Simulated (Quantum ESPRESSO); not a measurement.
## CaNi2 under changes of volume

One of the cells (15.073 Å³/atom); the others are scaled copies at fixed shape and fractional positions:

```xyz
6
Lattice="0.0000 3.5627 3.5627 3.5627 0.0000 3.5627 3.5627 3.5627 0.0000" Properties=species:S:1:pos:R:3 pbc="T T T"
Ni    2.6720    2.6720    0.8907
Ni    2.6720    0.8907    2.6720
Ni    0.8907    2.6720    2.6720
Ni    0.8907    0.8907    0.8907
Ca    5.3440    5.3440    5.3440
Ca    3.5627    3.5627    3.5627
```

The cell is a database's computed one.

```yaml
Program: Quantum ESPRESSO 7.5
Functional: PBE
Dispersion: D3(BJ)
Potentials_or_basis: PseudoDojo 0.4.1 SR PBE standard
Cutoff: 1333 eV
Density_cutoff: 5333 eV
k_mesh: 4 × 4 × 4
Occupations: fermi-dirac, width 0.05 eV
Spin: collinear spin, ferromagnetic start
Starting_moments: "[1.0, 1.0, 1.0, 1.0, 0.0, 0.0] μB"
```

| volume (Å³/atom) | energy over the lowest point (meV/atom) | pressure (GPa) |
| --- | --- | --- |
| 14.169 | 12.13 | 5.8 |
| 14.470 | 3.78 | 3.2 |
| 14.772 | 0.00 | 0.9 |
| 15.073 | 0.31 | -1.1 |
| 15.375 | 4.27 | -3.0 |
| 15.676 | 11.50 | -4.6 |
| 15.978 | ? | ? |

Q: What does the run at 15.978 Å³/atom give?

A: Energy over the lowest point 21.66 meV/atom; pressure -6.1 GPa.

Worked out: A Birch-Murnaghan fit of order 3 (a polynomial in V^(-2/3)) to the other rows has its minimum at 14.90 Å³/atom with B0 = V·E''(V) = 102 GPa and B' = 4.5. It gives 21.67 meV/atom at 15.978 Å³/atom, against the run's 21.66, and -dE/dV = -6.1 GPa, against -6.1.

Energies are extrapolated to zero smearing.

Caveats: all runs use coarse meshes; pairwise dispersion overbinds metals, which lowers pressure and volume.

Cost: 7 timed runs behind this (PBE+D3(BJ) single point; inputs of 6 atoms) took 2 to 2.4 min of wall time each (median 2.2 min), on 2 MPI ranks of Arm Neoverse V2. Launch command: `OMP_NUM_THREADS=1 mpirun -n 2 pw.x -nk 2 -in pw.in > pw.out`. The hosts were shared, so the times are rough.
